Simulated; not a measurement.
Ni3Sn2: an elastic constant from a strain scan

Level of theory: DFT PBEsol, scalar-relativistic, plane waves, PAW. Cutoff 420 eV, Γ-centred 6×8×6 k-points, Gaussian smearing of 0.15 eV. No spin polarisation. A magnetic state may lie lower. Energies are free energies at this smearing, counted from the undisturbed cell; pressure is positive in compression.

Reference structure (relaxed at this level; it needn't be the usual structure):

```
Ni Sn
1.0
     7.05585    0.00000    0.00000
     0.00000    5.14562    0.00000
     0.00000    0.00000    8.07634
Ni Sn
12 8
Direct
  0.90794 0.75000 0.37280
  0.09206 0.25000 0.62720
  0.23393 0.99557 0.37526
  0.76607 0.49557 0.62474
  0.26607 0.00443 0.87526
  0.26607 0.49557 0.87526
  0.76607 0.00443 0.62474
  0.23393 0.50443 0.37526
  0.73393 0.99557 0.12474
  0.40794 0.75000 0.12720
  0.73393 0.50443 0.12474
  0.59206 0.25000 0.87280
  0.55962 0.75000 0.40497
  0.09756 0.75000 0.64171
  0.90244 0.25000 0.35829
  0.40244 0.25000 0.14171
  0.59756 0.75000 0.85829
  0.05962 0.75000 0.09503
  0.44038 0.25000 0.59503
  0.94038 0.25000 0.90497
```

The cell is strained by ε times the Voigt pattern (0, 0, 0, 0, 0, 1) (xx, yy, zz, yz, xz, xy; engineering shear) with fractional coordinates fixed. The cell holds 20 atoms in V0 = 293.23 Å³. The stress column is τ = (1/V0) dE/dε, got from the stress tensor σ (compression positive) at each point as −det(1 + εP) σ : P(1 + εP)⁻¹, with P the pattern as a tensor.

```csv
ε,ΔE (meV/atom),τ (GPa)
-0.0600,?,?
-0.0300,2.952,-2.152
0.0000,0.000,0.000
0.0150,0.739,1.075
0.0450,6.649,3.234
```

Task: Which combination of elastic constants does this scan measure, and how large is it?

Result: For small ε, τ = τ0 + Kε with K = pᵀCp, which for this pattern is C66 in the Cartesian frame shown. The parabola through τ at ε = -0.0300, 0 and 0.0150 has slope K = 72 GPa at zero. The energies per cell, E = NΔE, of the same two points give K = 2[E(ε₊)/ε₊ − E(ε₋)/ε₋]/[(ε₊ − ε₋)V0] = 72 GPa, in agreement. These are clamped-ion values.

Task: Predict the withheld row at ε = -0.0600 from the harmonic law, and compare.

Result: ΔE = V0(τ0 ε + Kε²/2)/N = 11.810 meV/atom and τ = -4.30 GPa. The calculation gives 11.832 meV/atom and -4.32 GPa, a miss of 0.2 % of the harmonic energy, so the harmonic law still holds here.

Forces appear on the atoms along this scan, and letting them relax would lower the energy and soften the response. In a metal these slopes depend on the k mesh and the smearing.

Cost: 5 runs of about 49 core-minutes in all, on Intel Xeon Processor @ 2.50GHz (Skylake/Cascade Lake) (shared hosts).